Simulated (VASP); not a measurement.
ZrS: single point with PBE

Crystal: ZrS.

```
Zr S
1.0
     0.00000    2.61426    2.61426
     2.61426    0.00000    2.61426
     2.61426    2.61426    0.00000
Zr S
1 1
Cartesian
  0.0000 0.0000 0.0000
  2.6143 2.6143 2.6143
```

```json
{
  "Program": "VASP 6.6.1",
  "Task": "single point",
  "Functional": "PBE",
  "Potentials or basis": "VASP PAW PBE potentials, release 64 (Zr_sv, S)",
  "Cutoff": "520 eV",
  "k mesh": "14 × 14 × 14",
  "Occupations": "gaussian, width 0.1 eV",
  "Spin": "no spin polarisation",
  "Dipole correction": "no",
  "Further INCAR settings": "ALGO = Normal; EDIFF = 1e-06; NBANDS = 16"
}
```

| Quantity | Value |
| --- | --- |
| Pressure | 0.0 GPa |
| Band gap on the k mesh | none (metal or under the smearing width) |

Levels at points of the mesh, in eV from the Fermi level:
```
           k point  band 5  band 6  band 7  band 8  band 9  band 10  band 11  band 12  band 13  band 14
(0.00, 0.00, 0.00)  -15.94   -3.58   -3.58   -3.58   -1.39    -1.39    -1.39    -0.70    -0.70     1.94
(0.50, 0.00, 0.00)  -14.36   -8.10   -6.04   -6.04    1.47     1.47     1.79     1.91     5.67     5.67
(0.50, 0.50, 0.00)  -15.09   -6.31   -4.52   -4.52   -3.50     0.50     2.38     2.38     2.86     3.34
```

Run time: 51 s on 1 thread of Intel(R) Xeon(R) Platinum 8488C (Sapphire Rapids), with other jobs on the host, peak memory 0.19 GiB.
